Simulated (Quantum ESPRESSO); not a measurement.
TiW, 2 atoms in the cell. It takes space group Cmmm (No. 65, orthorhombic). Conventional cell: a = 3.187 Å, b = 4.509 Å, c = 4.468 Å, α = 90.00°, β = 90.00°, γ = 90.00°. W (site symmetry mmm) is surrounded by 4 Ti at 2.74 Å and 4 W at 2.76 Å. Ti (site symmetry mmm) has 4 W at 2.74 Å and 4 Ti at 2.76 Å as nearest neighbours. The cell comes from a database or a generator and needn't be the stable form of this composition.

```yaml
Program: Quantum ESPRESSO 7.5
Task: single point
Functional: PBEsol
Potentials_or_basis: GBRV 1.5 PBEsol
Cutoff: 762 eV
Density_cutoff: 6095 eV
k_mesh: 10 × 10 × 6
Occupations: fermi-dirac, width 0.05 eV
Spin: no spin polarisation
Mixing_beta: 0.5
Most_SCF_iterations: 120
SCF_threshold: 4e-10 Ry
```

Potentials or basis: GBRV 1.5 PBEsol.

Launch:

```console
$ OMP_NUM_THREADS=1 python run.py
```

Hardware: 2 MPI ranks on Intel(R) Xeon(R) 6975P-C (Granite Rapids), with other jobs on the host.

Problem. How long does it take, and how much memory?

Solution. Wall time 35 s on 2 MPI ranks on Intel(R) Xeon(R) 6975P-C (Granite Rapids), with other jobs on the host, peak memory 0.4 GiB a rank. Counts: scf iterations 14, k pools 2, bands 20, k points 124, g dense 34745.
